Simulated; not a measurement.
# Ba2N: the crystal squeezed far

The task here is to estimate one member of a computed series from the others.

Program: an electronic-structure code. Level of theory: DFT, r2SCAN, PAW with the program's default frozen-core files, scalar-relativistic. These are calculated values, not measurements.

### Starting point

Symmetry: R-3m, No. 166, trigonal system. The conventional cell has a = 4.046 Å, b = 4.046 Å, c = 23.025 Å, α = 90.00°, β = 90.00°, γ = 120.00°. Ba (site symmetry 3m) is surrounded by 3 N at 2.78 Å. N (site symmetry -3m) has 6 Ba at 2.78 Å as nearest neighbours.

As a file:

```
CELL_PARAMETERS angstrom
2.02281 1.16787 7.67497
-2.02281 1.16787 7.67497
0.00000 -2.33574 7.67497
ATOMIC_POSITIONS crystal
Ba 0.73193 0.73193 0.73193
Ba 0.26807 0.26807 0.26807
N 0.00000 0.00000 0.00000
```

Whether this phase is the stable one at these pressures isn't tested.

Atoms are numbered in the order of the input: Ba1, Ba2, N3.

Set-up of the first run:

File input.yaml:

```yaml
crystal:
  lattice:
    - [2.0228103002, 1.1678700713, 7.674974867]
    - [-2.0228103002, 1.1678700713, 7.674974867]
    - [0.0, -2.3357401427, 7.674974867]
  atoms:
    - { symbol: Ba, position: [0.73192504, 0.73192504, 0.73192504] }
    - { symbol: Ba, position: [0.26807496, 0.26807496, 0.26807496] }
    - { symbol: "N", position: [0.0, 0.0, 0.0] }
kpoints:
  mp_grid: { grid: [10, 10, 10] }
  band_path:
    path:
      - [0.0, 0.0, 0.0]
      - [0.5, 0.5, 0.5]
      - [0.8178970097, 0.1821029903, 0.5]
      - [0.5, -0.1821029903, 0.1821029903]
      - [0.5, 0.0, 0.0]
      - [0.0, 0.0, 0.0]
      - [0.3410514951, -0.3410514951, 0.0]
      - [0.6589485049, 0.0, 0.3410514951]
      - [0.5, 0.0, 0.5]
    npoints: 6
scf:
  occupations: { method: fermi_dirac, width: 0.05 }
hamiltonian:
  xc: r2scan
  pseudopotentials: { kind: paw }
output:
  forces: true
  stress: true
  eigenvalues: true
  efg: { contact_densities: true }
  populations: true
```

Started as:

```bash
$ dft run input.yaml --threads 1 --pin off --max-ram 3072MiB --backend cpu --events-out ev --progress --plain --runs-dir out
```

Steps of the session up to this table: Volume scaled by 1, PAW; Volume scaled by 0.7, PAW; Volume scaled by 0.65, PAW; Volume scaled by 0.45, PAW.

One table of the session follows, with a row left open; its other results are not shown here.

```
method  volume over the first  volume (Å³/atom)  pressure (GPa)  largest force (eV/Å)
   PAW                      1            36.262           -0.76                 0.175
   PAW                    0.7            25.384           19.56                 2.952
   PAW                   0.65                 ?               ?                     ?
   PAW                   0.45            16.318          113.32                12.758
```

Q: Estimate the row for PAW, 0.65 from the others.

As computed: volume (Å³/atom): 23.571; pressure (GPa): 27.76; largest force (eV/Å): 4.063. In the column «volume (Å³/atom)» it lies between PAW, 0.45 (16.318) and PAW, 0.7 (25.384).

To keep in mind: Warnings in the runs' records: gradients without spin orbit.

Timing: 4 timed runs behind this (inputs of 3 atoms) took 28 to 50 s of wall time each, on one thread of Arm Neoverse V1. The hosts were shared with other jobs. The program was a development build.
